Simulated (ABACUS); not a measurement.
# InP (F-43m) in ABACUS: further runs, part 2 of 2

ABACUS 3.10.1. The steps go on from the part before.

## (3) Equation of state, RPBE, 23.66 Å³/atom (volume scaled by 0.94)

File run_abacus.py:

```python
"""ABACUS run from a structure file: ASE reads it, the script writes STRU, KPT and INPUT."""
import re
import subprocess
import spglib
from ase import Atoms
from ase.io import read
from ase.units import Bohr

atoms = read("InP.cif")
cell, frac, numbers = spglib.standardize_cell((atoms.cell[:], atoms.get_scaled_positions(), atoms.numbers), to_primitive=True, symprec=1e-4)
atoms = Atoms(numbers=numbers, cell=cell, scaled_positions=frac, pbc=True)  # the primitive cell
atoms = atoms[(-atoms.numbers).argsort(kind="stable")]  # ABACUS lists atoms element by element
pseudo = {'In': 'In.upf', 'P': 'P.upf'}
orbital = {}
magmoms = None
kmesh = [6, 6, 6]
params = {
    'suffix': 'InP',
    'calculation': 'scf',
    'basis_type': 'pw',
    'pseudo_dir': './',
    'symmetry': 1,
    'dft_functional': 'GGA_X_RPBE+GGA_C_PBE',
    'ecutwfc': 71,
    'pseudo_rcut': 10,
    'nspin': 1,
    'nbands': 13,
    'ks_solver': 'dav',
    'smearing_method': 'fd',
    'smearing_sigma': 0.00367493,
    'scf_thr': 1e-08,
    'scf_nmax': 100,
    'mixing_type': 'broyden',
    'mixing_beta': 0.7,
    'cal_force': 1,
    'cal_stress': 1,
    'kpar': 4,
}

symbols = atoms.get_chemical_symbols()
elements = list(dict.fromkeys(symbols))
lines = ["ATOMIC_SPECIES"] + [f"{e} {atoms.get_masses()[symbols.index(e)]:.4f} {pseudo[e]}" for e in elements]
if orbital:
    lines += ["", "NUMERICAL_ORBITAL"] + [orbital[e] for e in elements]
lines += ["", "LATTICE_CONSTANT", f"{1 / Bohr:.10f}", "", "LATTICE_VECTORS"]
lines += [" ".join(f"{x:.10f}" for x in v) for v in atoms.cell]
lines += ["", "ATOMIC_POSITIONS", "Direct"]
for e in elements:
    lines += ["", e, "0.0", str(symbols.count(e))]
    for i, p in enumerate(atoms.get_scaled_positions(wrap=False)):
        if symbols[i] == e:
            mag = "" if magmoms is None else " mag " + " ".join(str(x) for x in (magmoms[i] if isinstance(magmoms[i], list) else [magmoms[i]]))
            lines.append(" ".join(f"{x:.10f}" for x in p) + " 1 1 1" + mag)
open("STRU", "w").write("\n".join(lines) + "\n")
open("KPT", "w").write("K_POINTS\n0\nGamma\n%d %d %d 0 0 0\n" % tuple(kmesh))
open("INPUT", "w").write("INPUT_PARAMETERS\n" + "".join(f"{k:<20s}{v}\n" for k, v in params.items()))

done = subprocess.run(['mpirun', '-np', '4', 'abacus'])
if done.returncode:
    raise SystemExit(done.returncode)
log = open("OUT.InP/running_scf.log").read()
print("final energy (eV):", re.findall(r"FINAL_ETOT_IS (\S+)", log))
```

File InP.cif:

```cif
data_InP
_cell_length_a 5.74135418
_cell_length_b 5.74135418
_cell_length_c 5.74135418
_cell_angle_alpha 90.00000000
_cell_angle_beta 90.00000000
_cell_angle_gamma 90.00000000
_space_group_name_H-M_alt 'F-43m'
_space_group_name_Hall 'F -4 2 3'
_space_group_IT_number 216
loop_
_space_group_symop_operation_xyz
'x,y,z'
'y,-x,-z'
'-x,-y,z'
'-y,x,-z'
'x,-y,-z'
'y,x,z'
'-x,y,-z'
'-y,-x,z'
'z,x,y'
'-z,y,-x'
'z,-x,-y'
'-z,-y,x'
'-z,x,-y'
'z,y,x'
'-z,-x,y'
'z,-y,-x'
'y,z,x'
'-x,-z,y'
'-y,z,-x'
'x,-z,-y'
'-y,-z,x'
'x,z,y'
'y,-z,-x'
'-x,z,-y'
'x,y+1/2,z+1/2'
'y,-x+1/2,-z+1/2'
'-x,-y+1/2,z+1/2'
'-y,x+1/2,-z+1/2'
'x,-y+1/2,-z+1/2'
'y,x+1/2,z+1/2'
'-x,y+1/2,-z+1/2'
'-y,-x+1/2,z+1/2'
'z,x+1/2,y+1/2'
'-z,y+1/2,-x+1/2'
'z,-x+1/2,-y+1/2'
'-z,-y+1/2,x+1/2'
'-z,x+1/2,-y+1/2'
'z,y+1/2,x+1/2'
'-z,-x+1/2,y+1/2'
'z,-y+1/2,-x+1/2'
'y,z+1/2,x+1/2'
'-x,-z+1/2,y+1/2'
'-y,z+1/2,-x+1/2'
'x,-z+1/2,-y+1/2'
'-y,-z+1/2,x+1/2'
'x,z+1/2,y+1/2'
'y,-z+1/2,-x+1/2'
'-x,z+1/2,-y+1/2'
'x+1/2,y,z+1/2'
'y+1/2,-x,-z+1/2'
'-x+1/2,-y,z+1/2'
'-y+1/2,x,-z+1/2'
'x+1/2,-y,-z+1/2'
'y+1/2,x,z+1/2'
'-x+1/2,y,-z+1/2'
'-y+1/2,-x,z+1/2'
'z+1/2,x,y+1/2'
'-z+1/2,y,-x+1/2'
'z+1/2,-x,-y+1/2'
'-z+1/2,-y,x+1/2'
'-z+1/2,x,-y+1/2'
'z+1/2,y,x+1/2'
'-z+1/2,-x,y+1/2'
'z+1/2,-y,-x+1/2'
'y+1/2,z,x+1/2'
'-x+1/2,-z,y+1/2'
'-y+1/2,z,-x+1/2'
'x+1/2,-z,-y+1/2'
'-y+1/2,-z,x+1/2'
'x+1/2,z,y+1/2'
'y+1/2,-z,-x+1/2'
'-x+1/2,z,-y+1/2'
'x+1/2,y+1/2,z'
'y+1/2,-x+1/2,-z'
'-x+1/2,-y+1/2,z'
'-y+1/2,x+1/2,-z'
'x+1/2,-y+1/2,-z'
'y+1/2,x+1/2,z'
'-x+1/2,y+1/2,-z'
'-y+1/2,-x+1/2,z'
'z+1/2,x+1/2,y'
'-z+1/2,y+1/2,-x'
'z+1/2,-x+1/2,-y'
'-z+1/2,-y+1/2,x'
'-z+1/2,x+1/2,-y'
'z+1/2,y+1/2,x'
'-z+1/2,-x+1/2,y'
'z+1/2,-y+1/2,-x'
'y+1/2,z+1/2,x'
'-x+1/2,-z+1/2,y'
'-y+1/2,z+1/2,-x'
'x+1/2,-z+1/2,-y'
'-y+1/2,-z+1/2,x'
'x+1/2,z+1/2,y'
'y+1/2,-z+1/2,-x'
'-x+1/2,z+1/2,-y'
loop_
_atom_site_label
_atom_site_type_symbol
_atom_site_symmetry_multiplicity
_atom_site_Wyckoff_symbol
_atom_site_fract_x
_atom_site_fract_y
_atom_site_fract_z
_atom_site_occupancy
In1 In 4 a 0.0000000000 0.0000000000 0.0000000000 1
P1 P 4 c 0.2500000000 0.2500000000 0.2500000000 1
```

Potentials or basis: PseudoDojo NC SR 0.5 PBE standard, plane waves.

On the command line:

```
$ OMP_NUM_THREADS=1 python run_abacus.py > log
```

running log:

```text
ABACUS v3.10.1

               Atomic-orbital Based Ab-initio Computation at UStc

 ------------------------------------------------------------------------------------

 READING GENERAL INFORMATION
                           global_out_dir = OUT.InP/
                           global_in_card = INPUT
                               pseudo_dir = ./
[... 8 lines left out ...]

 READING ATOM TYPE 1
                               atom label = In
                      L=0, number of zeta = 1
                      L=1, number of zeta = 1
                      L=2, number of zeta = 1
             number of atom for this type = 1

 READING ATOM TYPE 2
                               atom label = P
                      L=0, number of zeta = 1
                      L=1, number of zeta = 1
                      L=2, number of zeta = 1
             number of atom for this type = 1

                        TOTAL ATOM NUMBER = 2
DIRECT COORDINATES
    atom                   x                   y                   z     mag                  vx                  vy                  vz
taud_In1            0.0000000000        0.0000000000        0.0000000000  0.0000        0.0000000000        0.0000000000        0.0000000000
taud_P1            0.2500000000        0.2500000000        0.2500000000  0.0000        0.0000000000        0.0000000000        0.0000000000
[... 332 lines left out ...]
 E_exx          0.0000000000         0.0000000000
 E_Fermi        0.6359640759         8.6527351561
----------------------------------------------------------

 charge density convergence is achieved
 final etot is -1998.3652341 eV
 EFERMI = 8.6527351561 eV

 STATE ENERGY(eV) AND OCCUPATIONS    NSPIN == 1
 1/4 kpoint (Cartesian) = 0.0000 0.0000 0.0000 (3215 pws)
       1       -6.35426     0.00925926
       2       -6.35426     0.00925926
       3       -6.35426     0.00925926
       4       -6.17434     0.00925926
       5       -6.17434     0.00925926
       6       -3.88163     0.00925926
       7        8.03827     0.00925922
       8        8.03827     0.00925922
       9        8.03827     0.00925922
      10        9.21193    1.28657e-07
      11        12.1920    1.67677e-33
      12        12.1920    1.67677e-33
      13        12.1920    1.67677e-33
[... 32 lines left out ...]
       1       -6.50013      0.0370370
       2       -6.30780      0.0370370
       3       -6.30780      0.0370370
       4       -6.15744      0.0370370
       5       -6.15744      0.0370370
       6       -1.97060      0.0370370
       7        2.03232      0.0370370
       8        6.98688      0.0370370
       9        6.98688      0.0370370
      10        9.79775    4.19946e-12
      11        12.9075    4.09405e-39
      12        12.9075    4.09405e-39
      13        15.4326    4.77882e-61

------------------------------------------------------------------------------------------
 TOTAL-FORCE (eV/Angstrom)
------------------------------------------------------------------------------------------
                       In1         0.0000000000         0.0000000000         0.0000000000
                        P1         0.0000000000         0.0000000000         0.0000000000
------------------------------------------------------------------------------------------

----------------------------------------------------------------
 TOTAL-STRESS (KBAR)
----------------------------------------------------------------
       104.8355954879        -0.0000000000        -0.0000000000
        -0.0000000000       104.8355954879         0.0000000000
        -0.0000000000         0.0000000000       104.8355954879
----------------------------------------------------------------
 TOTAL-PRESSURE: 104.835595 KBAR

 --------------------------------------------
 !FINAL_ETOT_IS -1998.3652341063341282 eV
 --------------------------------------------
```

INPUT:

```text
INPUT_PARAMETERS
suffix              InP
calculation         scf
basis_type          pw
pseudo_dir          ./
symmetry            1
dft_functional      GGA_X_RPBE+GGA_C_PBE
ecutwfc             71
pseudo_rcut         10
nspin               1
nbands              13
ks_solver           dav
smearing_method     fd
smearing_sigma      0.00367493
scf_thr             1e-08
scf_nmax            100
mixing_type         broyden
mixing_beta         0.7
cal_force           1
cal_stress          1
kpar                4
```

STRU:

```text
ATOMIC_SPECIES
In 114.8180 In.upf
P 30.9738 P.upf

LATTICE_CONSTANT
1.8897261258

LATTICE_VECTORS
0.0000000000 2.8706770900 2.8706770900
2.8706770900 0.0000000000 2.8706770900
2.8706770900 2.8706770900 0.0000000000

ATOMIC_POSITIONS
Direct

In
0.0
1
0.0000000000 0.0000000000 -0.0000000000 1 1 1

P
0.0
1
0.2500000000 0.2500000000 0.2500000000 1 1 1
```

What came out:

| Property | Result |
| --- | --- |
| Free energy | -1998.3652 eV |
| Pressure | 10.5 GPa |
| Band gap on the k mesh | 1.17 eV, direct |

Caveat: the potentials were made for another functional, which shifts forces and pressure; spin-orbit coupling is left out, which moves the levels of the heavy elements.

## (4) Equation of state, RPBE, 24.66 Å³/atom (volume scaled by 0.98)

run_abacus.py is that of step 3.

InP.cif: that of step 3 with these lines changed.

```diff
@@ -1,5 +1,5 @@
 data_InP
-_cell_length_a 5.74135418
-_cell_length_b 5.74135418
-_cell_length_c 5.74135418
+_cell_length_a 5.82166324
+_cell_length_b 5.82166324
+_cell_length_c 5.82166324
 _cell_angle_alpha 90.00000000
```

On the command line:

```
$ OMP_NUM_THREADS=1 python run_abacus.py > log
```

It converged, with:

| Property | Result |
| --- | --- |
| Free energy | -1998.4721 eV |
| Pressure | 6.6 GPa |
| Band gap on the k mesh | 0.95 eV, direct |

Caveat: the potentials were made for another functional, which shifts forces and pressure; spin-orbit coupling is left out, which moves the levels of the heavy elements.

## (5) Equation of state, RPBE, 25.67 Å³/atom (volume scaled by 1.02)

run_abacus.py is that of step 4.

InP.cif: that of step 4 with these lines changed.

```diff
@@ -1,5 +1,5 @@
 data_InP
-_cell_length_a 5.82166324
-_cell_length_b 5.82166324
-_cell_length_c 5.82166324
+_cell_length_a 5.89981570
+_cell_length_b 5.89981570
+_cell_length_c 5.89981570
 _cell_angle_alpha 90.00000000
```

On the command line:

```
$ OMP_NUM_THREADS=1 python run_abacus.py > log
```

Results (log left out):

| Quantity | Value |
| --- | --- |
| Free energy | -1998.5354 eV |
| Pressure | 3.5 GPa |
| Band gap on the k mesh | 0.73 eV, direct |

Caveat: the potentials were made for another functional, which shifts forces and pressure; spin-orbit coupling is left out, which moves the levels of the heavy elements.

## (6) Equation of state, RPBE, 26.68 Å³/atom (volume scaled by 1.06)

run_abacus.py is that of step 5.

InP.cif: that of step 5 with these lines changed.

```diff
@@ -1,5 +1,5 @@
 data_InP
-_cell_length_a 5.89981570
-_cell_length_b 5.89981570
-_cell_length_c 5.89981570
+_cell_length_a 5.97595075
+_cell_length_b 5.97595075
+_cell_length_c 5.97595075
 _cell_angle_alpha 90.00000000
```

Potentials or basis: PseudoDojo NC SR 0.5 PBE standard, plane waves.

On the command line:

```
$ OMP_NUM_THREADS=1 python run_abacus.py > log
```

Results (log left out):

```
Free energy            : -1998.5636 eV
Pressure               : 1.0 GPa
Band gap on the k mesh : 0.52 eV, direct
```

Caveat: the potentials were made for another functional, which shifts forces and pressure; spin-orbit coupling is left out, which moves the levels of the heavy elements.

## (7) Equation of state, RPBE

Potentials or basis: PseudoDojo NC SR 0.5 PBE standard, plane waves.

This step only gathers the single runs of the series.

What came out:

```
Equilibrium volume : 27.15 Å³/atom (rough: see the caveat)
Bulk modulus       : 55 GPa (rough)
```

Energy against volume, from the lowest point:
```csv
volume (Å³/atom),energy (meV/atom)
23.657,99.16
24.663,45.75
25.670,14.07
26.677,0.00
```

Caveat: the minimum lies near or beyond the end of the volumes run; the potentials were made for another functional, which shifts forces and pressure.

## (8) Comparison with measurements

Step 2. Measured gap of InP: 1.4236 eV (direct; 1.6 K; a printed reference work, data compilation). This calculation gives 0.84 eV (-0.59 eV). Spin-orbit coupling on In is left out. The value is that of RPBE, without temperature or zero-point motion. Semilocal functionals fall short of measured gaps as a rule.
